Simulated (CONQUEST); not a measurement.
# BAs (F-43m) in CONQUEST: further runs

Runs on BAs. Level: LDA. Tasks: equation of state.

Everything below comes from runs of CONQUEST 1.3. Logs are shortened: lines on timing, memory, paths and dates and some standing lists are left out, and cuts for length are marked.

**Measured values to compare with.**

“Basic Physical Properties of Cubic Boron Arsenide”, 2019, arxiv:1911.11281 quotes, for a bulk crystal of BAs: bulk modulus 148 GPa.

How close the calculation comes is told below.

### Step 1. The structure

The structure is cubic, space group F-43m (No. 216). The conventional cell has a = 4.777 Å, b = 4.777 Å, c = 4.777 Å, α = 90.00°, β = 90.00°, γ = 90.00°. Around As (site symmetry -43m) lie 4 B at 2.07 Å. Around B (site symmetry -43m) lie 4 As at 2.07 Å.

### Step 2. Equation of state, LDA, 12.81 Å³/atom (volume scaled by 0.94)

The input, Conquest_input:

```
IO.Title BAs
IO.Coordinates coords.dat
IO.FractionalAtomicCoords T
IO.Iprint 2
IO.Iprint_init 1
General.NumberOfSpecies 2
General.PseudopotentialType hamann
AtomMove.TypeOfRun static
AtomMove.FullStress T
Grid.PointsAlongX 32
Grid.PointsAlongY 32
Grid.PointsAlongZ 48
DM.SolutionMethod diagon
Diag.MPMesh T
Diag.GammaCentred T
Diag.MPMeshX 8
Diag.MPMeshY 8
Diag.MPMeshZ 6
Diag.kT 0.00183747
minE.SCTolerance 1e-6
SC.MaxIters 100
IO.AtomChargeOutput T
%block ChemicalSpeciesLabel
1 74.920 As
2 10.810 B
%endblock
```

The input, coords.dat:

```
    6.2529035295     0.0000000000     0.0000000000
    0.0000000000     6.2529035295     0.0000000000
    0.0000000000     0.0000000000     8.8429409749
4
  0.0000000000   0.5000000000   0.2500000000 1 T T T
  0.5000000000   0.0000000000   0.7500000000 1 T T T
  0.0000000000   0.0000000000   0.0000000000 2 T T T
  0.5000000000   0.5000000000   0.5000000000 2 T T T
```

Potentials or basis: PseudoDojo NC LDA, DZP, grid of 32 × 32 × 48 points.

Launch:

```bash
Conquest
```

The program printed:

```text
Simulation cell dimensions:     6.2529 a0 x     6.2529 a0 x     8.8429 a0

      Atomic coordinates (a0)
         Atom         X         Y         Z  Species
            1    0.0000    3.1265    2.2107        1
            2    3.1265    0.0000    6.6322        1
            3    0.0000    0.0000    0.0000        2
            4    3.1265    3.1265    4.4215        2

         Monkhorst-Pack mesh:   8 x   8 x   6 gamma-centred
        This calculation includes non-local pseudopotentials,
         with a maximum core radius of      6.87979850

    Job title: BAs
    Job to be run: static calculation

[... 5 lines left out ...]
      Using Fermi-Dirac smearing

    Integration grid size:     32 x   32 x   48

    Integration grid spacing:  0.195 a0 x 0.195 a0 x 0.184 a0

    Number of species:  2
    --------------------------------------------------------
    |   #  mass (au)  Charge (e)  SF Rad (a0)  NSF  Label  |
    --------------------------------------------------------
    |   1     74.920      15.000        7.230   18  As     |
    |   2     10.810       3.000        7.035   13  B      |
    --------------------------------------------------------
          SCF tolerance:                 0.00000100
          SCF iterations:               100

    LibXC version:  6. 2. 2
    Using the LDA functional Slater exchange
    Using the LDA functional Perdew & Wang

           radial cut-off to be used is taken to be max PAO cut-off radius for this species:    6.879799

           greatest ang. mom. for making density from PAOs:  2

           radial cut-off to be used is taken to be max PAO cut-off radius for this species:    6.814252

           greatest ang. mom. for making density from PAOs:  2
    Minimum blocs/proc is      768. Maximum blocs/proc is      768
    set_atom_dens: In set_atomic_density, electrons :      36.000000000000
 matrix_size & matrix_size_padH =           62          62

    Screened ion int: energy:    -165.956054956640 Ha

    new_SC_potl: Starting.  Tolerance:  0.10000E-05

    PulayMixSC: Starting Pulay mixing, A_up =  0.500 A_dn =  0.500
    PulayMixSC: Spin non-polarised calculation.
          Harris-Foulkes Energy            :      -217.893147642084699 Ha
          (TS=0 as O(N) or entropic contribution is negligible)
          DFT Total Energy                 :      -217.775006283838934 Ha
          Total number of electrons        :        35.999999999999375
    PulayMixSC: Pulay iteration     1 residual:              0.44166E-02
          Harris-Foulkes Energy            :      -217.839265947412571 Ha
          (TS=0 as O(N) or entropic contribution is negligible)
          DFT Total Energy                 :      -217.834350420640902 Ha
          Total number of electrons        :        36.000010077859976
    PulayMixSC: Pulay iteration     2 residual:              0.13524E-02
          Harris-Foulkes Energy            :      -217.836574221592912 Ha
          (TS=0 as O(N) or entropic contribution is negligible)
          DFT Total Energy                 :      -217.836127378239382 Ha
          Total number of electrons        :        36.000014155647243
    PulayMixSC: Pulay iteration     3 residual:              0.56053E-03
          Harris-Foulkes Energy            :      -217.836208030174987 Ha
          (TS=0 as O(N) or entropic contribution is negligible)
          DFT Total Energy                 :      -217.836200643831830 Ha
          Total number of electrons        :        36.000017996796117
    PulayMixSC: Pulay iteration     4 residual:              0.53735E-04
          Harris-Foulkes Energy            :      -217.836202576998062 Ha
          (TS=0 as O(N) or entropic contribution is negligible)
          DFT Total Energy                 :      -217.836202490053495 Ha
          Total number of electrons        :        36.000018206229164
    PulayMixSC: Pulay iteration     5 residual:              0.94356E-05
          Harris-Foulkes Energy            :      -217.836202549224879 Ha
          (TS=0 as O(N) or entropic contribution is negligible)
          DFT Total Energy                 :      -217.836202508917722 Ha
          Total number of electrons        :        36.000018267838193
    PulayMixSC: Pulay iteration     6 residual:              0.30667E-05
          Harris-Foulkes Energy            :      -217.836202528243831 Ha
          (TS=0 as O(N) or entropic contribution is negligible)
          DFT Total Energy                 :      -217.836202528242382 Ha
          Total number of electrons        :        36.000018259478296
    PulayMixSC: Pulay iteration     7 residual:              0.53298E-07
    PulayMixSC: Reached SCF tolerance of  0.53298E-07 after      7 iterations
      | Number of electrons      =        36.000018
      |* band energy as 2Tr[K.H] =       -37.707991015268455 Ha
      |  screened ion-ion energy =      -165.956054956640401 Ha
      |  Ha correction           =         0.152821899813705 Ha
      |  XC correction           =       -14.324978393668440 Ha
      |* Harris-Foulkes energy   =      -217.836202528243831 Ha
      |* DFT total energy        =      -217.836202528242382 Ha
      |  estimated accuracy      =        -0.000000000001450 Ha

    force: Forces on atoms (Ha/a0)
    force:  Atom   X              Y              Z
    force:     1  -0.0000000000   0.0000000000  -0.0000000000
    force:     2   0.0000000000  -0.0000000000   0.0000000000
    force:     3  -0.0000000000  -0.0000000000   0.0000000000
    force:     4  -0.0000000000   0.0000000000  -0.0000000000

    force: Maximum force :        0.00000000(Ha/a0) on atom         1 in z direction
    force: Force Residual:        0.00000000 Ha/a0
    force: Total stress:         -8.85959244     0.00000000     0.00000000 GPa
                             0.00000000    -8.85959244     0.00000000
                             0.00000000     0.00000000    -8.44438278
    force: Average pressure:      8.72118922 GPa

    force: Finished force
    get_E_and_F: Change in energy during last step of electronic optimisation:  0.20981E-07

    BIBLIOGRAPHY: Please consider citing the following references in the conquest.bib file

    CONQUEST:         Bowler2002pt, Miyazaki2004, Nakata2020
    Basis:            Bowler2019
    DM:               Bowler:2006xr
    Pseudopotentials: Hamann2013, Bowler2019
    XC references from LibXC:
      P. A. M. Dirac.,  Math. Proc. Cambridge Philos. Soc. 26, 376 (1930)
```

Run time: 74 s. Hardware: 1 thread of Intel Xeon Platinum 8488C (Sapphire Rapids), shared host; peak memory 0.58 GiB.

Results:

| Item | Value |
| --- | --- |
| Free energy | -5927.6250 eV |
| Pressure | 8.7 GPa |
| Band gap on the k mesh | 1.11 eV |
| Mulliken charges | As +0.27; B -0.27 e |

Caveat: Mulliken charges move with the basis; the basis of atomic orbitals isn't converged, which shifts pressures, moduli and gaps; the run breaks the cell's symmetry a little.

### Step 3. Equation of state, LDA, 13.08 Å³/atom (volume scaled by 0.96)

Conquest_input is that of step 2.

The input, coords.dat:

```
    6.2969395124     0.0000000000     0.0000000000
    0.0000000000     6.2969395124     0.0000000000
    0.0000000000     0.0000000000     8.9052172590
4
  0.0000000000   0.5000000000   0.2500000000 1 T T T
  0.5000000000   0.0000000000   0.7500000000 1 T T T
  0.0000000000   0.0000000000   0.0000000000 2 T T T
  0.5000000000   0.5000000000   0.5000000000 2 T T T
```

Potentials or basis: PseudoDojo NC LDA, DZP, grid of 32 × 32 × 48 points.

Launch:

```bash
Conquest
```

Run time: 72 s. Hardware: 1 thread of Intel Xeon Platinum 8488C (Sapphire Rapids), shared host; peak memory 0.55 GiB.

Results (log left out):

* Free energy: -5927.6715 eV
* Pressure: 4.8 GPa
* Band gap on the k mesh: 1.13 eV
* Mulliken charges: As +0.25; B -0.25 e

Caveat: Mulliken charges move with the basis; the basis of atomic orbitals isn't converged, which shifts pressures, moduli and gaps; the run breaks the cell's symmetry a little.

### Step 4. Equation of state, LDA, 13.35 Å³/atom (volume scaled by 0.98)

Conquest_input is that of step 3.

The input, coords.dat:

```
    6.3403680538     0.0000000000     0.0000000000
    0.0000000000     6.3403680538     0.0000000000
    0.0000000000     0.0000000000     8.9666344913
4
  0.0000000000   0.5000000000   0.2500000000 1 T T T
  0.5000000000   0.0000000000   0.7500000000 1 T T T
  0.0000000000   0.0000000000   0.0000000000 2 T T T
  0.5000000000   0.5000000000   0.5000000000 2 T T T
```

Launch:

```bash
Conquest
```

It took 72 s on 1 thread of Intel Xeon Platinum 8488C (Sapphire Rapids), shared host; peak memory 0.55 GiB.

It converged, with:

| Property | Result |
| --- | --- |
| Free energy | -5927.6938 eV |
| Pressure | 1.8 GPa |
| Band gap on the k mesh | 1.15 eV |
| Mulliken charges | As +0.23; B -0.23 e |

Caveat: Mulliken charges move with the basis; the basis of atomic orbitals isn't converged, which shifts pressures, moduli and gaps; the run breaks the cell's symmetry a little.

### Step 5. Equation of state, LDA, 13.63 Å³/atom

Conquest_input is that of step 4.

The input, coords.dat:

```
    6.3832096780     0.0000000000     0.0000000000
    0.0000000000     6.3832096780     0.0000000000
    0.0000000000     0.0000000000     9.0272216973
4
  0.0000000000   0.5000000000   0.2500000000 1 T T T
  0.5000000000   0.0000000000   0.7500000000 1 T T T
  0.0000000000   0.0000000000   0.0000000000 2 T T T
  0.5000000000   0.5000000000   0.5000000000 2 T T T
```

Launch:

```bash
Conquest
```

Wall time 72 s (1 thread of Intel Xeon Platinum 8488C (Sapphire Rapids), shared host); peak memory 0.55 GiB.

It converged, with:

| Property | Result |
| --- | --- |
| Free energy | -5927.6958 eV |
| Pressure | -1.2 GPa |
| Band gap on the k mesh | 1.16 eV |
| Mulliken charges | As +0.21; B -0.21 e |

Caveat: Mulliken charges move with the basis; the basis of atomic orbitals isn't converged, which shifts pressures, moduli and gaps.

### Step 6. Equation of state, LDA, 13.90 Å³/atom (volume scaled by 1.02)

Conquest_input is that of step 5.

The input, coords.dat:

```
    6.4254838218     0.0000000000     0.0000000000
    0.0000000000     6.4254838218     0.0000000000
    0.0000000000     0.0000000000     9.0870063648
4
  0.0000000000   0.5000000000   0.2500000000 1 T T T
  0.5000000000   0.0000000000   0.7500000000 1 T T T
  0.0000000000   0.0000000000   0.0000000000 2 T T T
  0.5000000000   0.5000000000   0.5000000000 2 T T T
```

Potentials or basis: PseudoDojo NC LDA, DZP, grid of 32 × 32 × 48 points.

Launch:

```bash
Conquest
```

It took 72 s on 1 thread of Intel Xeon Platinum 8488C (Sapphire Rapids), shared host; peak memory 0.54 GiB.

Results (log left out):

| Item | Value |
| --- | --- |
| Free energy | -5927.6795 eV |
| Pressure | -3.6 GPa |
| Band gap on the k mesh | 1.18 eV |
| Mulliken charges | As +0.19; B -0.19 e |

Caveat: Mulliken charges move with the basis; the basis of atomic orbitals isn't converged, which shifts pressures, moduli and gaps; the run breaks the cell's symmetry a little.

### Step 7. Equation of state, LDA, 14.17 Å³/atom (volume scaled by 1.04)

Conquest_input is that of step 6.

The input, coords.dat:

```
    6.4672089119     0.0000000000     0.0000000000
    0.0000000000     6.4672089119     0.0000000000
    0.0000000000     0.0000000000     9.1460145529
4
  0.0000000000   0.5000000000   0.2500000000 1 T T T
  0.5000000000   0.0000000000   0.7500000000 1 T T T
  0.0000000000   0.0000000000   0.0000000000 2 T T T
  0.5000000000   0.5000000000   0.5000000000 2 T T T
```

Launch:

```bash
Conquest
```

It took 72 s on 1 thread of Intel Xeon Platinum 8488C (Sapphire Rapids), shared host; peak memory 0.54 GiB.

It converged, with:

| Property | Result |
| --- | --- |
| Free energy | -5927.6474 eV |
| Pressure | -6.1 GPa |
| Band gap on the k mesh | 1.20 eV |
| Mulliken charges | As +0.17; B -0.17 e |

Caveat: Mulliken charges move with the basis; the basis of atomic orbitals isn't converged, which shifts pressures, moduli and gaps; the run breaks the cell's symmetry a little.

### Step 8. Equation of state, LDA, 14.44 Å³/atom (volume scaled by 1.06)

Conquest_input is that of step 7.

The input, coords.dat:

```
    6.5084024358     0.0000000000     0.0000000000
    0.0000000000     6.5084024358     0.0000000000
    0.0000000000     0.0000000000     9.2042709934
4
  0.0000000000   0.5000000000   0.2500000000 1 T T T
  0.5000000000   0.0000000000   0.7500000000 1 T T T
  0.0000000000   0.0000000000   0.0000000000 2 T T T
  0.5000000000   0.5000000000   0.5000000000 2 T T T
```

Launch:

```bash
Conquest
```

Run time: 63 s. Hardware: 1 thread of Intel Xeon Platinum 8488C (Sapphire Rapids), shared host; peak memory 0.51 GiB.

The run converged. Its results:

| Item | Value |
| --- | --- |
| Free energy | -5927.5979 eV |
| Pressure | -8.4 GPa |
| Band gap on the k mesh | 1.22 eV |
| Mulliken charges | As +0.16; B -0.16 e |

Caveat: Mulliken charges move with the basis; the basis of atomic orbitals isn't converged, which shifts pressures, moduli and gaps; the run breaks the cell's symmetry a little.

### Step 9. Equation of state, LDA

Potentials or basis: PseudoDojo NC LDA, DZP, grid of 32 × 32 × 48 points.

This step only gathers the single runs of the series.

What came out:

```
Equilibrium volume                      : 13.52 Å³/atom
Bulk modulus                            : 141 GPa
Pressure derivative of the bulk modulus : 4.1 (rough: it moves with the points fitted)
```

Energy against volume, from the lowest point:
| volume (Å³/atom) | energy (meV/atom) |
| --- | --- |
| 12.809 | 17.68 |
| 13.081 | 6.06 |
| 13.354 | 0.50 |
| 13.626 | 0.00 |
| 13.899 | 4.08 |
| 14.171 | 12.10 |
| 14.444 | 24.47 |

Caveat: the DZP basis gives volumes some 2 % larger than converged bases do, and moduli off by several per cent; the basis of atomic orbitals isn't converged, which shifts pressures, moduli and gaps. LDA usually gives volumes a few per cent too small.

### Step 10. For comparison

An earlier run on the cell as given: functional PBE; potentials or basis PseudoDojo NC PBE, DZP, grid cutoff 120 Ha; k mesh 8 × 8 × 6; occupations fermi-dirac, width 0.05 eV; no spin polarisation.

* Pressure: 5.3 GPa
* Band gap on the k mesh: 1.22 eV
* Mulliken charges: As +0.23; B -0.23 e

### Step 11. Against experiment

Step 9. Against the measured bulk modulus of BAs, 148 GPa (quoted in “Basic Physical Properties of Cubic Boron Arsenide”, 2019, arxiv:1911.11281), the calculated 141 GPa is off by -4.6 %. The fit is for a static lattice scaled at fixed shape and fixed fractional positions.
